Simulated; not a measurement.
## NbRu: moving Ru off its site

NbRu, Pm-3m, a = 3.184 Å (as given, not relaxed at this level: -9.7 GPa). The structure is a COD entry; whether it is the stable form wasn't checked. The program: PBEsol, PAW, 420 eV, Γ-centred 16×16×16 mesh on 2 atoms, Gaussian smearing 0.15 eV; no spin polarisation.

```
CELL_PARAMETERS angstrom
3.18400 0.00000 0.00000
0.00000 3.18400 0.00000
0.00000 0.00000 3.18400
ATOMIC_POSITIONS crystal
Nb 0.00000 0.00000 0.00000
Ru 0.50000 0.50000 0.50000
```

Atom 2 (Ru) moves by x along the unit vector (0.577, 0.577, 0.577), with its periodic images; all else is held. y is the free energy of the cell over the start, F the force along the path summed over the moved atoms. Symmetry makes y even in x.

| x (Å) | y (meV) | F (eV/Å) |
| --- | --- | --- |
| -0.1000 | 10.54 | 0.23 |
| -0.0500 | 2.48 | 0.10 |
| 0.0000 | 0.00 | 0.00 |
| 0.0125 | 0.15 | -0.02 |
| 0.0250 | 0.61 | -0.05 |
| 0.0375 | 1.38 | -0.07 |
| 0.0625 | ? | ? |
| 0.0750 | 5.73 | -0.16 |
| 0.0875 | 7.93 | -0.19 |

Problem. Fit y = c2 x² + c4 x⁴ to the energies of the other rows, give the force constant, and predict energy and force of the missing row.

Solution. Least squares on the rows shown. y = 972.6 x² + 8169 x⁴. The force constant is 2 c2 = 1.95 eV/Å², for the cell as given, at -9.7 GPa (for all images moving together, not for a lone atom). With two atoms in a cubic cell this is the optical mode at Γ (in a metal it hangs on mesh and smearing): ω = 521.5 √(2 c2/μ) = 105 cm⁻¹ for μ = 48.41 u. The force −dy/dx at the missing row is -0.13 eV/Å (computed -0.13). At x = 0.0625 the fit asked for gives 3.92 meV. The run gave 3.93 meV, so the fit is 0.01 meV too low, a small miss on the scale of the series.

Time and hardware: 9 of the runs behind this (PBEsol single point; inputs of 2 atoms) took 5.4 to 30 s of wall time each (median 21 s), on one thread of Arm Neoverse V1. Launch command: `dft run input.yaml --threads 1 --pin off --max-ram 2560MiB --backend cpu --events-out ev --progress --plain --runs-dir out`. The hosts were shared, and the program was a development build.
